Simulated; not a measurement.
# ZnPt3: how the free axis answers a strain

ZnPt3, Pm-3m, a = 3.895 Å. The structure is a COD entry; whether it is the stable form wasn't checked. The program: r2SCAN, PAW, 500 eV, Γ-centred 14×14×14 mesh on 4 atoms, Gaussian smearing 0.10 eV; no spin polarisation. Series: uniaxial strain along a, with b, c and atoms relaxed; x is the strain in per cent. y is the change of c in per cent of 3.895 Å.

| x (%) | y (%) |
| --- | --- |
| -3.0 | ? |
| -2.0 | 0.85 |
| -1.0 | 0.42 |
| 0.0 | 0.00 |
| 1.0 | -0.39 |
| 2.0 | -0.77 |
| 3.0 | -1.13 |

Task: Fit y = c1 x + c2 x² to the other rows, say what c1 measures, and predict the missing y.

Result: Least squares on the rows shown. y = −0.4055 x + 0.009821 x². So −c1 = 0.406 is Poisson's ratio for this pair of axes. At x = -3.0 the fit asked for gives 1.30 %. The run gave 1.31 %, so the fit is 0.01 % too low, a small miss on the scale of the series.

Spin–orbit coupling is left out, which can shift energies with elements as heavy as these.

Cost: 7 runs of about 11 core-minutes in all, on AMD EPYC 9R45 (Zen 5) (shared hosts).